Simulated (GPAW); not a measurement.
# CdO (Monteponite) (Fm-3m) in GPAW: further runs, part 3 of 3

GPAW 26.7.0.

### Step 6. Equation of state, HSE06

Contents of run.py:

```python
from ase.eos import EquationOfState
from ase.io import Trajectory
from ase.spacegroup import crystal
from ase.units import GPa
from gpaw import GPAW, PW

# Cd 4a
# O 4b
atoms = crystal(['Cd', 'O'],
                basis=[[0.0, 0.0, 0.0],
                       [0.5, 0.0, 0.0]],
                spacegroup=225, setting=1,  # Fm-3m
                cellpar=[4.699, 4.699, 4.699, 90.0, 90.0, 90.0],
                primitive_cell=True)

traj = Trajectory('eos.traj', 'w')
volumes, energies = [], []
for x in [0.94, 0.96, 0.98, 1.0, 1.02, 1.04, 1.06]:
    a = atoms.copy()
    a.set_cell(atoms.cell * x**(1 / 3), scale_atoms=True)
    calc = GPAW(mode=PW(600),
                xc='HSE06',
                kpts={'size': (2, 2, 2), 'gamma': True},
                occupations={'name': 'fermi-dirac', 'width': 0.05},
                nbands=14,
                convergence={'density': 1e-05, 'energy': 1e-05},
                maxiter=60,
                txt=f'eos-{x:.2f}.txt')
    a.calc = calc
    energies.append(a.get_potential_energy(force_consistent=True))
    volumes.append(a.get_volume())
    calc.write(f'eos-{x:.2f}.gpw')
    traj.write(a)
    print(f'{x:.2f} {volumes[-1]:10.4f} A^3 {energies[-1]:14.6f} eV', flush=True)

v0, e0, B = EquationOfState(volumes, energies, eos='birchmurnaghan').fit()
print(f'V0 = {v0:.4f} A^3, E0 = {e0:.6f} eV, B0 = {B / GPa:.2f} GPa')
```

Potentials or basis: GPAW PAW data sets (gpaw-data 1.2.1), pw.

On the command line:

```sh
> OMP_NUM_THREADS=1 python run.py
```

The program printed:

```text
__  _  _
 | _ |_)|_||  |
 |__||  | ||/\| - 26.7.0

Input parameters:
  mode=PW(ecut=600.0),
  convergence={'density': 1e-05, 'energy': 1e-05},
  kpts=MonkhorstPack(size=(2, 2, 2), gamma=True),
  maxiter=60,
  nbands=14,
  occupations=Occupations(name='fermi-dirac', width=0.05),
  xc=XC(name='HSE06')

Diagonalizing LCAO Hamiltonian
Converting LCAO to pw mode

              O

       Cd

Atoms  # Å, Bohr magnetons
|   | symbol |        x |        y |        z |    initial magnetic moments |
|---|--------|----------|----------|----------|-----------------------------|
| 0 |     Cd | 0.000000 | 0.000000 | 0.000000 | ( 0.0000,  0.0000,  0.0000) |
| 1 |      O | 2.301538 | 2.301538 | 2.301538 | ( 0.0000,  0.0000,  0.0000) |

Unit cell  # Å
| periodic |        x |        y |        z |  lengths |    angles |
|----------|----------|----------|----------|----------|-----------|
|      yes | 0.000000 | 2.301538 | 2.301538 | 3.254866 | 60.000000 |
|      yes | 2.301538 | 0.000000 | 2.301538 | 3.254866 | 60.000000 |
|      yes | 2.301538 | 2.301538 | 0.000000 | 3.254866 | 60.000000 |

Number of symmetries: 48
Symmetry operations  # r_c * U_cc + t_c -> r_c
|    | kind |            matrix            |
|----|------|------------------------------|
|  0 |  σ   |  1, 0, 0,  1, 0,-1,  1,-1, 0 |
|  1 |  C2  |  1, 0, 0,  1,-1, 0,  1, 0,-1 |
|  2 |  E   |  1, 0, 0,  0, 1, 0,  0, 0, 1 |
|  3 |  σ   |  1, 0, 0,  0, 0, 1,  0, 1, 0 |
|  4 |  C4  |  1, 0,-1,  1, 0, 0,  1,-1, 0 |
|  5 |  S6  |  1, 0,-1,  1,-1, 0,  1, 0, 0 |
|  6 |  σ   |  1, 0,-1,  0, 1,-1,  0, 0,-1 |
|  7 |  C3  |  1, 0,-1,  0, 0,-1,  0, 1,-1 |
|  8 |  S6  |  1,-1, 0,  1, 0, 0,  1, 0,-1 |
|  9 |  C4  |  1,-1, 0,  1, 0,-1,  1, 0, 0 |
| 10 |  C3  |  1,-1, 0,  0,-1, 1,  0,-1, 0 |
| 11 |  σ   |  1,-1, 0,  0,-1, 0,  0,-1, 1 |
| 12 |  σ   |  0, 1, 0,  1, 0, 0,  0, 0, 1 |
| 13 |  C4  |  0, 1, 0,  0, 1,-1, -1, 1, 0 |
| 14 |  C3  |  0, 1, 0,  0, 0, 1,  1, 0, 0 |
| 15 |  S6  |  0, 1, 0, -1, 1, 0,  0, 1,-1 |
| 16 |  C2  |  0, 1,-1,  1, 0,-1,  0, 0,-1 |
| 17 |  σ   |  0, 1,-1,  0, 1, 0, -1, 1, 0 |
| 18 |  S4  |  0, 1,-1,  0, 0,-1,  1, 0,-1 |
| 19 |  C4  |  0, 1,-1, -1, 1, 0,  0, 1, 0 |
| 20 |  C3  |  0, 0, 1,  1, 0, 0,  0, 1, 0 |
| 21 |  σ   |  0, 0, 1,  0, 1, 0,  1, 0, 0 |
| 22 |  S6  |  0, 0, 1,  0,-1, 1, -1, 0, 1 |
| 23 |  C4  |  0, 0, 1, -1, 0, 1,  0,-1, 1 |
| 24 |  S4  |  0, 0,-1,  1, 0,-1,  0, 1,-1 |
| 25 |  C3  |  0, 0,-1,  0, 1,-1,  1, 0,-1 |
| 26 |  C2  |  0, 0,-1,  0,-1, 0, -1, 0, 0 |
| 27 |  S6  |  0, 0,-1, -1, 0, 0,  0,-1, 0 |
| 28 |  S4  |  0,-1, 1,  1,-1, 0,  0,-1, 0 |
| 29 |  C4  |  0,-1, 1,  0, 0, 1, -1, 0, 1 |
| 30 |  C2  |  0,-1, 1,  0,-1, 0,  1,-1, 0 |
| 31 |  σ   |  0,-1, 1, -1, 0, 1,  0, 0, 1 |
| 32 |  C3  |  0,-1, 0,  1,-1, 0,  0,-1, 1 |
| 33 |  S6  |  0,-1, 0,  0, 0,-1, -1, 0, 0 |
| 34 |  S4  |  0,-1, 0,  0,-1, 1,  1,-1, 0 |
| 35 |  C2  |  0,-1, 0, -1, 0, 0,  0, 0,-1 |
| 36 |  C2  | -1, 1, 0,  0, 1, 0,  0, 1,-1 |
| 37 |  S6  | -1, 1, 0,  0, 1,-1,  0, 1, 0 |
| 38 |  S4  | -1, 1, 0, -1, 0, 1, -1, 0, 0 |
| 39 |  C3  | -1, 1, 0, -1, 0, 0, -1, 0, 1 |
| 40 |  S6  | -1, 0, 1,  0, 0, 1,  0,-1, 1 |
| 41 |  C2  | -1, 0, 1,  0,-1, 1,  0, 0, 1 |
| 42 |  C3  | -1, 0, 1, -1, 1, 0, -1, 0, 0 |
| 43 |  S4  | -1, 0, 1, -1, 0, 0, -1, 1, 0 |
| 44 |  C2  | -1, 0, 0,  0, 0,-1,  0,-1, 0 |
| 45 |  i   | -1, 0, 0,  0,-1, 0,  0, 0,-1 |
| 46 |  σ   | -1, 0, 0, -1, 1, 0, -1, 0, 1 |
| 47 |  C2  | -1, 0, 0, -1, 0, 1, -1, 1, 0 |

BZ-sampling:
  Number of BZ points: 8
  Number of IBZ points: 3

  Monkhorst-Pack size: [2, 2, 2]
  Monkhorst-Pack shift: [0.25, 0.25, 0.25]

K-points  # in reciprocal-cell coordinates
|   |                                coordinates |     weight |
|---|--------------------------------------------|------------|
| 0 | (  0.00000000,   0.00000000,   0.00000000) | 0.12500000 |
| 1 | (  0.50000000,   0.50000000,   0.00000000) | 0.37500000 |
| 2 | (  0.50000000,   0.50000000,   0.50000000) | 0.50000000 |

Plane wave coefficients: 869
Cutoff: 600.0 eV

Spin-components: 1 (collinear spins)
Bands:           14
Projectors:      11
Spin-degeneracy: 2
Datatype:        complex128

Parallelization:
  kpt:    1
  domain: 1
  band:   1

Density:
  Valence electrons: 18.0
  Components: 1
  Grid points: [20 20 20]
  Charge: 0.0  # |e|

Potential:
  Grid points: [20 20 20]

species:
  Cd:
    name:    Cadmium
    Z:       48.0
    valence: 12
    core:    36
    charge:  0.0  # [|e|]
    compensation charges:
      type: gauss
      rc: 0.38  # [Å]
      lmax: 2
    cutoffs:
      filter: 2.12  # [Å]
      core: 2.62  # [Å]
    projectors
    | kind |    occ | energy [eV] | rcut [Å] |
    |------|--------|-------------|----------|
    |   5s |  2.000 |      -5.655 |    1.191 |
    |   5p |  0.000 |      -1.186 |    1.228 |
    |   4d | 10.000 |     -11.739 |    1.164 |
    |    s |        |      21.556 |    1.191 |
    |    p |        |      26.026 |    1.228 |
    |    d |        |      15.473 |    1.164 |

    Using partial waves for Cd as LCAO basis

  O:
    name:    Oxygen
    Z:       8.0
    valence: 6
    core:    2
    charge:  0.0  # [|e|]
    compensation charges:
      type: gauss
      rc: 0.21  # [Å]
      lmax: 2
    cutoffs:
      filter: 1.17  # [Å]
      core: 0.83  # [Å]
    projectors
    | kind |    occ | energy [eV] | rcut [Å] |
    |------|--------|-------------|----------|
    |   2s |  2.000 |     -23.961 |    0.688 |
    |   2p |  4.000 |      -9.029 |    0.598 |
    |    s |        |       3.251 |    0.688 |
    |    p |        |      18.182 |    0.598 |
    |    d |        |       0.000 |    0.619 |

    Using partial waves for O as LCAO basis

Reference energy: -154213.970638  # eV

eigensolver:
  PPCG
  Converge bands: occupied
  niter=2

density mixing:
  MSR1-Mixer
  Pratt-step length: 0.05
  Maximum mixing coefficient: 0.75
  Old densities: 10
  SVD Regularization: 0.005
  Good broyden scale: 1.0
  Trust region scale: 1.0
  Backstep threshold: 4.0
  History deletion threshold: 6.0
  Fourier metric: weight=20.0, sigma=0.015

occupation numbers:
  Fermi-Dirac:
    width: 0.0500  # eV

poisson solver:
  ecut: 4800.0  # eV

xc functional:
  name: HYB_GGA_XC_HSE06 with 2 nearest neighbor stencil

convergence criteria:
- Maximum integral of absolute [dens]ity change: 1e-05 electrons / valence electron
- Maximum [total energy] change in last 3 cyles: 1e-05 eV / valence electron
- Maximum integral of absolute [eigenst]ate change: 4e-08 eV^2 / valence electron
maximum number of iterations: 60

IBZ(<points: 3, symmetries: 48>)
Occupied bands: 10
SCF iterations
|iter     | |      energy | eigst |  dens |
|---------|-|-------------|-------|-------|
|iter:   1| |-1103.979188 | +0.23 |       |
|iter:   2| |  -29.235953 | -0.66 | -0.66 |
|iter:   3| |  -28.193173 | -0.69 | -0.88 |
|iter:   4| |  -27.737473 | -1.13 | -1.05 |
|iter:   5| |  -27.825485 | -2.42 | -1.28 |
|iter:   6| |  -27.793160 | -1.80 | -1.35 |
|iter:   7| |  -27.750480 | -3.28 | -1.64 |
|iter:   8| |  -27.732306 | -2.61 | -2.05 |
|iter:   9| |  -27.736364 | -3.85 | -2.92 |
|iter:  10| |  -27.736052 | -3.84 | -2.81 |
|iter:  11| |  -27.735861 | -5.08 | -2.97 |
|iter:  12| |  -27.735856 | -7.01 | -3.31 |
|iter:  13| |  -27.735815c| -4.98 | -3.38 |
|iter:  14| |  -27.735821c| -6.48 | -4.26 |
|iter:  15| |  -27.735821c| -7.68c| -4.26 |
|iter:  16| |  -27.735819c| -7.12 | -4.51 |
|iter:  17| |  -27.735821c| -8.12c| -6.02c|

Converged in 17 steps
Energy contributions relative to reference atoms: (reference = -154213.970638)

Energy contributions:
  Kinetic:          42.792333
  Coulomb:         -34.607802
  Zero:              0.006400
  External:          0.000000
  Xc:             1053.518447
  Entropy:          -0.000000
  Spinorbit:         0.000000
  Hybrid_Xc_Cc:      -998.068526
  Hybrid_Xc_Vc:       -39.237356
  Hybrid_Xc_Vv:       -52.139317
  ----------------------------
  Free energy:     -27.735821
  Extrapolated:    -27.735821

dipole moment: (-14.786444, -14.786444, -14.786444)  # |e|*Ang

Fermi level: 7.063
Eigenvalues  # (at kpt = [0.000, 0.000, 0.000])
| band index |      eig [eV] | occ [0-2] |
|------------|---------------|-----------|
|          0 |       -13.003 |     2.000 |
|          1 |        -1.790 |     2.000 |
|          2 |        -1.790 |     2.000 |
|          3 |        -1.790 |     2.000 |
|          4 |        -1.503 |     2.000 |
|          5 |        -1.503 |     2.000 |
|          6 |         4.590 |     2.000 |
|          7 |         4.590 |     2.000 |
|          8 |         4.590 |     2.000 |
|          9 |         7.776 |     0.000 |
|         10 |        22.613 |     0.000 |
|         11 |        25.595 |     0.000 |
|         12 |        25.595 |     0.000 |
|         13 |        25.595 |     0.000 |

Gap: 1.530 eV
Transition (v -> c):
  (s=0, k=2, n=8, [0.50, 0.50, 0.50]) -> (s=0, k=0, n=9, [0.00, 0.00, 0.00])
Direct/indirect transitions are different
Direct gap: 3.186 eV
Transition at: (s=0, k=0, n=8, [0.00, 0.00, 0.00])
# Writing to eos-0.94.gpw (mode='')
```

Wall time 8.9 min (1 thread of Arm Neoverse V1, shared host); peak memory 0.22 GiB.

What came out:

| Item | Value |
| --- | --- |
| Equilibrium volume | 11.24 Å³/atom (rough: see the caveat) |
| Bulk modulus | 445 GPa (rough) |

Energy against volume, from the lowest point:
```
volume (Å³/atom)  energy (meV/atom)
          12.191               0.00
          12.451              45.65
          12.710              92.03
          12.970             150.27
          13.229             202.06
          13.488             260.81
          13.748             318.30
```

Caveat: the k mesh is coarse (spacing up to 1.16 Å⁻¹), so the values aren't converged, least of all with exact exchange; the energies scatter about the fit; the fit is doubtful: noisy points or a state that changes with volume; exact exchange converges slowly with the k mesh, and this mesh is small; the minimum lies near or beyond the end of the volumes run; the PAW data sets were made with another functional, which shifts forces and pressure a little.

### Step 7. Summary

| task | level | potentials or basis | spin | k mesh | cutoff (eV) | maxiter | band path | band points | spin axis theta (degrees) | spin axis phi (degrees) | grid spacing | mesh quality | V0 of scaled cells (Å³/atom) | B0 (GPa) |
| --- | --- | --- | --- | --- | --- | --- | --- | --- | --- | --- | --- | --- | --- | --- |
| band structure | MS2 | GPAW PAW data sets (gpaw-data 1.2.1), pw | SOC, no magnetisation | 8 × 8 × 8 | 800 | 150 | GXWKGLUWLK,UX | 60 | 54.7 | 45 | - | not flagged | - | - |
| equation of state | PBE+D3 | GPAW PAW data sets (gpaw-data 1.2.1), pw | off | 8 × 8 × 8 | 800 | 150 | - | - | - | - | - | not flagged | 13.32 | 126 |
| equation of state | PBE | GPAW PAW data sets (gpaw-data 1.2.1), lcao:dzp | off | 8 × 8 × 8 | - | 150 | - | - | - | - | 0.18 Å | not flagged | 13.26 | 150 |
| equation of state | HSE06 | GPAW PAW data sets (gpaw-data 1.2.1), pw | off | 2 × 2 × 2 | 600 | 60 | - | - | - | - | - | coarse | - | - |

Alike in all rows: cell as given; smearing fermi-dirac 0.05 eV.

Caveats: some runs use coarse meshes; the PAW data sets were made with another functional, which shifts forces and pressure a little (some runs); spin-orbit coupling was added after a scalar SCF, so levels and gaps hold it while energy, forces, pressure and moments don't (some runs); this program's spin-orbit splittings come out too wide for heavy elements (some runs); this crystal is a semiconductor, whose small gap the functional closes, so the metal is an error of the method (some runs); the basis of atomic orbitals isn't converged, which shifts pressures, moduli and gaps (some runs); the energies scatter about the fit (some runs).

Total energies depend on the potentials used, so only differences within one code and one set of settings carry meaning.
